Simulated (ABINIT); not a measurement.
# NbW (Cmmm) in ABINIT: single point with LDA

Aim: the single point of NbW with LDA.

Program: ABINIT 10.8.3 (patched build). These are calculated values, not measurements. Logs are shortened: lines on timing, memory, paths and dates and some standing lists are left out, and cuts for length are marked. The log counts tension as positive stress, the text compression.

### 1 The structure

The structure is orthorhombic, space group Cmmm (No. 65). Conventional cell: a = 3.235 Å, b = 4.547 Å, c = 4.598 Å, α = 90.00°, β = 90.00°, γ = 90.00°. Around W (site symmetry mmm) lie 4 W at 2.79 Å and 4 Nb at 2.81 Å. Nb (site symmetry mmm) has 4 Nb at 2.79 Å and 4 W at 2.81 Å as nearest neighbours.

The cell comes from a database or a generator and needn't be the stable form of this composition.

### 2 Single point, LDA

Contents of run.abi:

```
# Pseudopotentials
pp_dirpath "./"
pseudos "W.upf, Nb.upf"

# Structure
acell 5.2727952519 5.2727952519 8.6898955001
rprim
     0.5796732402    -0.8148490257     0.0000000000
     0.5796732402     0.8148490257     0.0000000000
     0.0000000000     0.0000000000     1.0000000000
ntypat 2
znucl 74 41
natom 2
typat 1 2
xcart
     1.6174292500     0.0000000000     2.2992473319
     0.0000000000     0.0000000000     0.0000000000 Angstrom
chkprim 0
chksymtnons 0
tolsym 1.0e-6

# Plane-wave basis
ecut 58.0

# k points
kptopt 1
ngkpt 8 8 4
nshiftk 1
shiftk 0.0 0.0 0.0

# Exchange and correlation
ixc 7

# Bands and occupations
nband 25
occopt 3
tsmear 0.00183747

# SCF cycle
nstep 100
tolvrs 1.0e-10

# Output
iomode 3
prtwf 0
prteig 0
prtebands 0
prtden 1
prtvha 1
prtvclmb 1
prtpot 1
prtelf 1
```

Potentials or basis: PseudoDojo NC SR LDA v0.4 stringent.

On the command line:

```console
$ mpirun --bind-to none -np 4 abinit run.abi > log 2>&1
```

run.abo:

```text
.Version 10.8.3 of ABINIT
 Symmetries : space group Cm m m (# 65); Bravais oC (1-face-center ortho.)
================================================================================
 Values of the parameters that define the memory need of the present run
     intxc =       0    ionmov =       0      iscf =       7    lmnmax =       8
     lnmax =       8     mgfft =      60  mpssoang =       4    mqgrid =    3001
     natom =       2  nloc_mem =       1    nspden =       1   nspinor =       1
    nsppol =       1      nsym =       8    n1xccc =    2501    ntypat =       2
    occopt =       3   xclevel =       1
       mpw =        4858          nfft =       96000          nkpt =          63
================================================================================
================================================================================

--------------------------------------------------------------------------------
------------- Echo of variables that govern the present computation ------------
--------------------------------------------------------------------------------
 -outvars: echo values of preprocessed input variables --------
            acell      5.2727952519E+00  5.2727952519E+00  8.6898955001E+00 Bohr
              amu      1.83850000E+02  9.29063800E+01
          chkprim           0
      chksymtnons           0
             ecut      5.80000000E+01 Hartree
                       outvar_i_n : Printing only first  50 k-points.
              ixc           7
                       outvar_i_n : Printing only first  50 k-points.
         kptrlatt        8    0    0      0    8    0      0    0    4
          kptrlen      3.47595820E+01
            natom           2
            nband          25
            ngfft          40      40      60
             nkpt          63
            nstep         100
             nsym           8
           ntypat           2
                       prtocc : prtvol=0, do not print more k-points.
           occopt           3
        prtebands           0
           prteig           0
           prtelf           1
           prtpot           1
         prtvclmb           1
           prtvha           1
            prtwf           0
            rprim      5.7967324020E-01 -8.1484902570E-01  0.0000000000E+00
                       5.7967324020E-01  8.1484902570E-01  0.0000000000E+00
                       0.0000000000E+00  0.0000000000E+00  1.0000000000E+00
          spgroup          65
           tolsym      1.00000000E-06
           tolvrs      1.00000000E-10
           tsmear      1.83747000E-03 Hartree
[... 126 lines left out ...]
force_length_stats: {min:   0.00000000E+00, max:   0.00000000E+00, mean:   0.00000000E+00, }
...

 Integrated electronic density in atomic spheres:
 ------------------------------------------------
 Atom  Sphere_radius  Integrated_density
    1        2.00000         24.12743612
    2        2.00000          9.46198853
================================================================================

 ----iterations are completed or convergence reached----

 Mean square residual over all n,k,spin=   15.862E-07; max=  16.127E-04
 reduced coordinates (array xred) for    2 atoms
       0.500000000319      0.500000000319      0.500000000341
       0.000000000319      0.000000000319      0.000000000341
 rms dE/dt=  0.0000E+00; max dE/dt=  0.0000E+00; dE/dt below (all hartree)
    1       0.000000000000      0.000000000000      0.000000000000
    2       0.000000000000      0.000000000000      0.000000000000

 cartesian coordinates (angstrom) at end:
    1      1.61742925000000    -0.00000000000000     2.29924733190000
    2      0.00000000103316     0.00000000000000     0.00000000156911

 cartesian forces (hartree/bohr) at end:
    1     -0.00000000000000    -0.00000000000000    -0.00000000000000
    2     -0.00000000000000    -0.00000000000000    -0.00000000000000
 frms,max,avg= 0.0000000E+00 0.0000000E+00   0.000E+00  0.000E+00  0.000E+00 h/b

 cartesian forces (eV/Angstrom) at end:
    1     -0.00000000000000    -0.00000000000000    -0.00000000000000
    2     -0.00000000000000    -0.00000000000000    -0.00000000000000
 frms,max,avg= 0.0000000E+00 0.0000000E+00   0.000E+00  0.000E+00  0.000E+00 e/A
 length scales=  5.272795251900  5.272795251900  8.689895500100 bohr
              =  2.790243083170  2.790243083170  4.598494660662 angstroms
 Fermi (or HOMO) energy (hartree) =   0.57341   Average Vxc (hartree)=  -0.51677
 Eigenvalues (hartree) for nkpt=  63  k points:
 kpt#   1, nband= 25, wtk=  0.00391, kpt=  0.0000  0.0000  0.0000 (reduced coord)
  -2.13255   -1.41993   -0.81875   -0.80507   -0.79789   -0.54236   -0.52281   -0.51407
  -0.44634   -0.44626   -0.44605   -0.44521   -0.44521   -0.44504   -0.44276    0.28960
   0.40464    0.48083    0.56295    0.56442    0.56701    0.63649    0.66948    0.67504
   0.69296
      occupation numbers for kpt#   1
   2.00000    2.00000    2.00000    2.00000    2.00000    2.00000    2.00000    2.00000
   2.00000    2.00000    2.00000    2.00000    2.00000    2.00000    2.00000    2.00000
   2.00000    2.00000    1.99326    1.98506    1.94023    0.00000    0.00000    0.00000
   0.00000
 prteigrs : prtvol=0 or 1, do not print more k-points.

--- !EnergyTerms
iteration_state     : {dtset: 1, }
comment             : Components of total free energy in Hartree
kinetic             :  2.21568000522192E+02
hartree             :  1.19767090026443E+02
xc                  : -6.11003272717546E+01
Ewald energy        : -2.63685376404249E+02
psp_core            :  1.03645844118533E+01
local_psp           : -3.48300341991074E+02
non_local_psp       : -8.26724587103722E+01
internal            : -4.04058829416962E+02
'-kT*entropy'       : -3.54145697134811E-04
total_energy        : -4.04059183562659E+02
total_energy_eV     : -1.09950105101592E+04
band_energy         : -1.61278859273275E+01
...

 Cartesian components of stress tensor (hartree/bohr^3)
  sigma(1 1)=  4.29280477E-04  sigma(3 2)=  0.00000000E+00
  sigma(2 2)=  3.77465245E-04  sigma(3 1)=  0.00000000E+00
  sigma(3 3)=  3.80410579E-04  sigma(2 1)=  0.00000000E+00

-Cartesian components of stress tensor (GPa)         [Pressure= -1.1642E+01 GPa]
- sigma(1 1)=  1.26298677E+01  sigma(3 2)=  0.00000000E+00
- sigma(2 2)=  1.11054109E+01  sigma(3 1)=  0.00000000E+00
- sigma(3 3)=  1.11920656E+01  sigma(2 1)=  0.00000000E+00

== END DATASET(S) ==============================================================
================================================================================

 -outvars: echo values of variables after computation  --------
            acell      5.2727952519E+00  5.2727952519E+00  8.6898955001E+00 Bohr
           etotal     -4.0405918356E+02
            fcart     -0.0000000000E+00 -0.0000000000E+00 -0.0000000000E+00
                      -0.0000000000E+00 -0.0000000000E+00 -0.0000000000E+00
            rprim      5.7967324020E-01 -8.1484902570E-01  0.0000000000E+00
                       5.7967324020E-01  8.1484902570E-01  0.0000000000E+00
                       0.0000000000E+00  0.0000000000E+00  1.0000000000E+00
           strten      4.2928047716E-04  3.7746524487E-04  3.8041057913E-04
                       0.0000000000E+00  0.0000000000E+00  0.0000000000E+00
           xangst      1.6174292500E+00 -8.1148462701E-17  2.2992473319E+00
                       1.0331561829E-09  2.5699094071E-26  1.5691123727E-09
             xred      5.0000000032E-01  5.0000000032E-01  5.0000000034E-01
                       3.1938218736E-10  3.1938218736E-10  3.4122304982E-10
 Calculation completed.
```

Run time: 1.8 min. Hardware: 4 MPI ranks of Arm Neoverse V2, shared host; peak memory 0.4 GiB.

What came out:

```
Free energy                                           : -10995.0105 eV
Pressure                                              : -11.6 GPa
Band gap on the k mesh                                : none (metal or under the smearing width)
Valence electrons inside the program's atomic spheres : W 24.13; Nb 9.46
```

Stress tensor (GPa, compression positive):
```
-12.63   0.00   0.00
  0.00 -11.11   0.00
  0.00   0.00 -11.19
```
